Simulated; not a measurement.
# CsBr: pressure up to the limit of the methods

An exercise on one series of results from a longer session: the logs are not shown, and one member is left open.

Method: DFT PBE, with the methods named in each step.

### The starting structure

It takes space group Fm-3m (No. 225, cubic). The conventional cell has a = 7.322 Å, b = 7.322 Å, c = 7.322 Å, α = 90.00°, β = 90.00°, γ = 90.00°. Around Cs (site symmetry m-3m) lie 6 Br at 3.66 Å. Br (site symmetry m-3m) is surrounded by 6 Cs at 3.66 Å.

As a file:

```cif
data_structure
_symmetry_space_group_name_H-M 'P 1'
_symmetry_Int_Tables_number 1
_cell_length_a 5.1775
_cell_length_b 5.1775
_cell_length_c 5.1775
_cell_angle_alpha 60.000
_cell_angle_beta 60.000
_cell_angle_gamma 60.000
_cell_volume 98.14
loop_
_atom_site_label
_atom_site_type_symbol
_atom_site_fract_x
_atom_site_fract_y
_atom_site_fract_z
_atom_site_occupancy
Cs1 Cs 0.00000 0.00000 0.00000 1
Br1 Br 0.50000 0.50000 0.50000 1
```

Whether this phase is the stable one at these pressures isn't tested.

Atoms are numbered in the order of the input: Cs1, Br2.

The first run:

input.yaml reads:

```yaml
crystal:
  lattice:
    - [0.0, 3.6610350593, 3.6610350593]
    - [3.6610350593, 0.0, 3.6610350593]
    - [3.6610350593, 3.6610350593, 0.0]
  atoms:
    - { symbol: Cs, position: [0.0, 0.0, 0.0] }
    - { symbol: Br, position: [0.5, 0.5, 0.5] }
kpoints:
  mp_grid: { grid: [7, 7, 7] }
  band_path:
    path:
      - [0.0, 0.0, 0.0]
      - [0.5, 0.0, 0.5]
      - [0.625, 0.25, 0.625]
      - [0.375, 0.375, 0.75]
      - [0.0, 0.0, 0.0]
      - [0.5, 0.5, 0.5]
      - [0.5, 0.25, 0.75]
      - [0.5, 0.0, 0.5]
    npoints: 14
scf:
  occupations: { method: fermi_dirac, width: 0.03 }
hamiltonian:
  xc: pbe
  pseudopotentials: { kind: all_electron, lapw: { basis_error: 0.001 } }
output:
  forces: true
  stress: true
  eigenvalues: true
  populations: true
```

Run with:

```console
> dft run input.yaml --threads 1 --pin off --max-ram 2048MiB --backend cpu --events-out ev --progress --plain --runs-dir out
```

Steps of the session up to this table: The reference volume, LAPW; Volume scaled by 1, norm-conserving; Volume scaled by 0.8, LAPW; Volume scaled by 0.75, LAPW; Volume scaled by 0.7, LAPW; Volume scaled by 0.7, norm-conserving.

One table of the session follows, with a row left open; its other results are not shown here.

| method | volume over the first | volume (Å³/atom) | pressure (GPa) | gap on the k mesh (eV) |
| --- | --- | --- | --- | --- |
| LAPW | 1 | 49.070 | 0.31 | 4.34 |
| LAPW | 0.8 | 39.256 | 4.95 | 4.79 |
| LAPW | 0.75 | 36.802 | 7.36 | 4.55 |
| LAPW | 0.7 | 34.349 | 10.72 | 4.23 |
| PAW | 1 | 49.070 | 0.31 | 4.34 |
| PAW | 0.8 | 39.256 | 4.96 | 4.78 |
| PAW | 0.75 | ? | ? | ? |
| PAW | 0.7 | 34.349 | 10.73 | 4.23 |
| norm-conserving | 1 | 49.070 | 0.31 | 4.34 |
| norm-conserving | 0.7 | 34.349 | 10.73 | 4.23 |

Estimate the missing values for PAW, 0.75.

As computed: volume (Å³/atom): 36.802; pressure (GPa): 7.36; gap on the k mesh (eV): 4.54.

To keep in mind: Rows by PAW come from runs of the same series that aren't printed here. Warnings in the runs' records: gradients without spin orbit.

Run times: 10 timed runs behind this (inputs of 2 atoms) took 2.8 to 12 s of wall time each (median 4.7 s), on one thread of Arm Neoverse V1. The hosts were shared with other jobs. The program was a development build.
